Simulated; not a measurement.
# AgI: response to strain, part 2 of 2

AgI is deformed so: equal xx and yy strain of -3 %. What stress and forces result, by LAPW, PAW and all-electron datasets made for the crystal?

DFT PBE; a database cell (COD). «Crystal datasets» are all-electron PAW datasets made for this crystal. The steps go on from the part before.

## (5) Datasets made for this crystal

Input file input.yaml:

```yaml
crystal:
  lattice:
    - [4.4426, 0.0, 0.0]
    - [0.0, 4.4426, 0.0]
    - [0.0, 0.0, 6.0]
  atoms:
    - { symbol: Ag, position: [0.0, 0.0, 0.0] }
    - { symbol: Ag, position: [0.5, 0.5, 0.0] }
    - { symbol: I, position: [0.5, 0.0, 0.3] }
    - { symbol: I, position: [0.0, 0.5, 0.7] }
kpoints:
  mp_grid: { grid: [5, 5, 4] }
scf:
  occupations: { method: fermi_dirac, width: 0.01 }
hamiltonian:
  xc: pbe
  pseudopotentials: { kind: all_electron, datasets: crystal }
output:
  forces: true
  stress: true
  eigenvalues: true
  efg: { contact_densities: true }
```

Command:

```bash
dft run input.yaml --threads 1 --pin off --max-ram 4096MiB --backend cpu --events-out ev --progress --plain --runs-dir out
```

The program printed:

```text
hamiltonian.pseudopotentials.datasets: crystal makes datasets for this crystal and solves the spheres of its atoms anew in each pass: cutoff 240.0 eV, the density's 960.0 eV; for an error of 0.50 meV an atom under PBE, 2.0 meV for the cell; an energy difference from a run of another recipe may be off by several times the error for the cell, under r2SCAN by more, where some 0.1 meV an atom stays at smaller errors; Ag in spheres of 1.376 Å, 11 of its electrons in bands, 8 on its site; I in spheres of 1.376 Å, 7 of its electrons in bands, 10 on its site; only band paths and densities of states list, in semicore columns, the levels of the semicore shells that are solved separately: 4s of Ag, 4p of Ag, 4d of I
Ag, I: output.efg is read without spin–orbit coupling, which moves field gradients at and beside such atoms by some per cent and up to a factor of two; PAW files take it under magnetization.noncollinear and magnetization.spin_orbit
Engine: dft
Pseudopotentials: kind: all_electron
Pseudopotential: Ag, paw, valence charge 19, recommended cutoff 240 eV (normal), Koelling and Harmon's equation, gaussian nucleus
Pseudopotential: I, paw, valence charge 17, recommended cutoff 240 eV (normal), Koelling and Harmon's equation, gaussian nucleus
Functional definition: PBE
  parameter kappa = 0.804
  parameter beta = 0.06672455060314922
  exchange = pbe_x(kappa = kappa, mu = beta*pi^2/3)
  correlation = pbe_c(beta = beta)
Crystal: 4 atoms, lattice volume = 118.420 Å³
Basis set: ecut = 240 eV, 1015 PW (Γ), exchange–correlation on 48×48×64 points (8 copies of the dense FFT grid, shifted against one another)
Bands: 22, of which v1, the nominal top of the filled ones, is band 18 counted from 1 (17 counted from 0)
Symmetry: 16 space group operations
Space group: P4/nmm (ITA 129), of the structure as read, at distance tolerance 4.9e-5 Å
k-points: 18 of 100
Non-local potential: Ag, projectors of the file, l = 0: 1, l = 1: 1, l = 2: 2
Non-local potential: I, projectors of the file, l = 0: 1, l = 1: 1
PAW form: soft (Blöchl's): semilocal exchange-correlation on the pseudo side does not see the compensation charge
PAW one-centre angular grid: Ag, 590 points (default); XC on its mesh's 1875 points in the sphere
PAW one-centre angular grid: I, 110 points (default); XC on its mesh's 1859 points in the sphere
Initial density: superposition of atomic densities (neutral atoms: chi_scale 0, normalization atom)
Initial wavefunctions: pseudopotential atomic-orbital guess
Functional: x = pbe(κ = 0.804, μ = 0.2195149727645171), c = pbe(β = 0.06672455060314922)
iter 1 solved again at ethr=3.13e-3 eV; its pass at ethr=1.00e-1 eV (dr2=1.13e0 eV) is discarded
SCF iter   1: F=—  HF=-676597.476415 eV  |F-HF|=—  |Δ(HF+E_count)|=         —  Δρ=2.37e-2  dr2=1.01e0  ethr=3.13e-3  ⟨swp⟩=5.2  Hψ=2200  notcnv=0
preconditioner: auto → Resta (q_TF=auto, 2.237 Å⁻¹)  ε∞=7.5  [insulator: Δε(μ)=1.127 eV  Ē_g=8.018 eV  σ=0.010 eV  W_gap=1.00  n_scr=20 (ndim 8)  ℏωp=20.5 eV  f_vac=0.004  D(μ)=0.00/eV (n_scr^D=0)  ε∞_Penn≈7.5]
SCF iter   2: F=—  HF=-676597.237305 eV  |F-HF|=—  |Δ(HF+E_count)|=   2.39e-1  Δρ=8.28e-3  dr2=1.13e-1  ethr=2.79e-3  ⟨swp⟩=2.9  Hψ=843  notcnv=0
SCF iter   3: F=—  HF=-676597.207312 eV  |F-HF|=—  |Δ(HF+E_count)|=   3.00e-2  Δρ=3.65e-3  dr2=1.84e-2  ethr=3.13e-4  ⟨swp⟩=3.5  Hψ=1056  notcnv=0  defer=3
SCF iter   4: F=—  HF=-676597.211891 eV  |F-HF|=—  |Δ(HF+E_count)|=   4.58e-3  Δρ=2.11e-3  dr2=5.04e-3  ethr=5.11e-5  ⟨swp⟩=3.3  Hψ=1117  notcnv=0  defer=5
SCF iter   5: F=—  HF=-676597.212996 eV  |F-HF|=—  |Δ(HF+E_count)|=   1.10e-3  Δρ=1.03e-3  dr2=1.25e-3  ethr=1.40e-5  ⟨swp⟩=2.5  Hψ=802  notcnv=0  defer=3
iter 6 solved again at ethr=1.78e-7 eV; its pass at ethr=3.46e-6 eV (dr2=6.42e-5 eV) is discarded
SCF iter   6: F=—  HF=-676597.213127 eV  |F-HF|=—  |Δ(HF+E_count)|=   1.31e-4  Δρ=2.14e-4  dr2=6.31e-5  ethr=1.78e-7  ⟨swp⟩=2.8  Hψ=1773  notcnv=0  defer=2
SCF iter   7: F=—  HF=-676597.213186 eV  |F-HF|=—  |Δ(HF+E_count)|=   5.84e-5  Δρ=1.15e-4  dr2=1.63e-5  ethr=1.75e-7  ⟨swp⟩=2.9  Hψ=745  notcnv=0  defer=2
SCF iter   8: F=—  HF=-676597.213199 eV  |F-HF|=—  |Δ(HF+E_count)|=   1.29e-5  Δρ=2.54e-5  dr2=1.16e-6  ethr=4.54e-8  ⟨swp⟩=3.1  Hψ=862  notcnv=0  defer=2
SCF iter   9: F=—  HF=-676597.213200 eV  |F-HF|=—  |Δ(HF+E_count)|=   1.42e-6  Δρ=1.18e-5  dr2=2.84e-7  ethr=3.22e-9  ⟨swp⟩=3.1  Hψ=951  notcnv=0  defer=1
SCF iter  10: F=-676597.213200 eV  HF=-676597.213200 eV  |F-HF|=3.22e-8  |Δ(HF+E_count)|=   2.25e-7  Δρ=3.41e-6  dr2=2.62e-8  ethr=7.90e-10  ⟨swp⟩=3.1  Hψ=853  notcnv=0  defer=1
SCF 1 converged in 10 iterations: F = -676597.213201 eV  dr2 = 2.62e-8
  Residual-converged pass: ⟨swp⟩=3.6  Hψ=1027  notcnv=0  max |occ|·‖R‖ = 6.6e-6 eV (tolerance 6.7e-6 eV)  dr2=2.66e-8  dr2_onsite=7.11e-9  max |Δocc| = 0.0e0
SCF converged after 10 iterations
Free energy (F): -676597.213201 eV
Harris-Foulkes:  -676597.213201 eV  (|F-HF|=3.22e-8)
Internal energy: -676597.213201 eV  (E = F + TS)
E sigma→0 (E₀):  -676597.213201 eV
Past the cutoff: the bands carry plane waves up to 1.75 times it, of which those up to 1.5 times it add -0.000335 eV an atom, each by itself; the spheres take 0.000405 eV an atom off the energy for waves past 1.75 times it
By the cutoff:   a pressure is off by up to 0.007 GPa (1.2 times the spheres' own share and the shells' term, over an atom's volume, and 0.004 GPa: a bound that held against runs at twice the plane waves)
Past the cutoffs: a stress includes 0.0021 GPa for waves and charges beyond them, in addition to the slope of what the spheres take
In the spheres:  the bands' charges fall short by 9.2e-7 e at most (sound up to 1e-3), those of shells solved beside the bands by 1.8e-7 e (sound up to 5e-4)
Fermi energy:    10.946512 eV
--- Per-component energies (eV) ---
  The terms above E_closure are by the made datasets' own strengths, without shells solved beside the bands.
--- Forces (eV/Å), atoms counted from 1 ---
  atom   1  Ag     0.00000000     0.00000000    -0.00000000
  atom   2  Ag     0.00000000     0.00000000     0.00000000
  atom   3  I      0.00000000     0.00000000     0.20217813
  atom   4  I      0.00000000     0.00000000    -0.20217813
  max |Σ_I F_I| component: 1.73e-18 eV/Å
--- Stress (GPa, compression-positive) ---
        2.927220       0.000000       0.000000
        0.000000       2.927220       0.000000
        0.000000       0.000000       3.393203
  P = ⅓ Tr σ = 3.0825 GPa (30.825 kbar)
  It holds what live shells' own plane waves past their cutoff add
--- PAW observables at the nuclei: V_zz in 10²¹ V/m², potentials from the cell's mean, atoms counted from 1 ---
  atom   1  Ag V_zz =    -0.990491   η = 0.0000   by run symmetry: allowed
            electrostatic potential = -7475.689986 V   contact ρ = 948377.741181 e/Å³
  atom   2  Ag V_zz =    -0.990491   η = 0.0000   by run symmetry: allowed
            electrostatic potential = -7475.689986 V   contact ρ = 948377.741181 e/Å³
  atom   3  I  V_zz =   +13.990660   η = 0.0000   by run symmetry: allowed
            electrostatic potential = -8889.615293 V   contact ρ = 1603747.396495 e/Å³
  atom   4  I  V_zz =   +13.990660   η = 0.0000   by run symmetry: allowed
            electrostatic potential = -8889.615293 V   contact ρ = 1603747.396495 e/Å³
--- Band table (eV; the first three rows and the last of 18) ---
  k-point 0: bands = ["-2.7826", "-2.0571", "5.1126", "5.7537", "5.8272", "5.8272", "5.9926", "6.6092", "6.6092", "7.1653", "7.3451", "7.4535", "7.9368", "8.2629", "8.2629", "9.3929", "10.3069", "10.3069", "11.5792", "13.8332"]
  k-point 1: bands = ["-2.6971", "-2.1576", "5.1668", "5.6638", "5.7448", "5.7448", "5.9929", "6.6838", "6.6838", "7.1776", "7.3858", "7.4534", "7.9369", "8.4822", "8.4822", "9.1106", "9.9777", "9.9777", "12.4192", "14.0034"]
  k-point 2: bands = ["-2.5540", "-2.3156", "5.2641", "5.5327", "5.6769", "5.6769", "5.9932", "6.7403", "6.7403", "7.1900", "7.4068", "7.4534", "7.9369", "8.8714", "8.8714", "8.9416", "9.4912", "9.4912", "13.6327", "14.3257"]
  k-point 17: bands = ["-2.2088", "-2.1812", "5.5575", "5.7631", "6.1419", "6.2049", "6.2826", "6.3835", "6.6572", "6.6824", "7.1111", "7.2153", "7.2214", "7.3396", "7.7753", "8.3703", "8.6364", "9.1336", "14.3767", "14.8800"]
```

Wall time 5.7 s (1 thread of Intel Xeon 6975P-C (Granite Rapids), shared host); peak memory 0.58 GiB.

This run gives: pressure 3.08 GPa; gap on the k mesh 1.27 eV; largest force 0.202 eV/Å; Vzz Ag1 -0.99 (η = 0.00), I3 13.99 (η = 0.00) (10²¹ V/m²).

## (6) Stress and forces compared

Stress (GPa, compression positive):

```
          method    xx    yy    zz    yz    xz    xy
            LAPW  2.93  2.93  3.39  0.00  0.00  0.00
             PAW  2.92  2.92  3.38  0.00  0.00  0.00
crystal datasets  2.93  2.93  3.39  0.00  0.00  0.00
```

Forces (eV/Å):

```
atom  LAPW x  LAPW y  LAPW z  PAW x  PAW y   PAW z  crystal datasets x  crystal datasets y  crystal datasets z
 Ag1   0.000   0.000   0.000  0.000  0.000   0.000               0.000               0.000               0.000
 Ag2   0.000   0.000   0.000  0.000  0.000   0.000               0.000               0.000               0.000
  I3   0.000   0.000   0.202  0.000  0.000   0.200               0.000               0.000               0.202
  I4   0.000   0.000  -0.202  0.000  0.000  -0.200               0.000               0.000              -0.202
```

```
          method  pressure (GPa)  gap on the k mesh (eV)  largest force (eV/Å)  Vzz Ag1 (10²¹ V/m²)  Vzz I3 (10²¹ V/m²)  SCF cycles, all passes
            LAPW            3.08                    1.27                 0.202                    –                   –                       9
             PAW            3.08                    1.27                 0.200                -0.99               13.94                       6
crystal datasets            3.08                    1.27                 0.202                -0.99               13.99                      10
```

## (7) Outcome

This closing draws on all 2 parts.

| quantity | value |
| --- | --- |
| pressure | LAPW 3.08, PAW 3.08, crystal datasets 3.08 GPa |
| largest shear or deviatoric stress (LAPW) | 0.31 GPa |

What this shows: The largest part of the stress beyond the pressure is 0.31 GPa in size, in the zz component; the atoms are carried along and not relaxed. No run of the undeformed cell stands beside it, so the pressure holds what the given cell had before the change. PAW: stress within 0.01 GPa of LAPW, forces within 1 meV/Å. Crystal datasets: stress within 0.01 GPa of LAPW, forces within 1 meV/Å. Spin-orbit coupling is left out, though the cell holds I; in elements this heavy it can shift bands and gaps by tenths of an eV.

These are semilocal Kohn-Sham gaps, which aren't the measured quantity. Such gaps usually fall short of the measured ones; spin-orbit coupling, left out here, narrows gaps with I, so the two errors partly cancel.
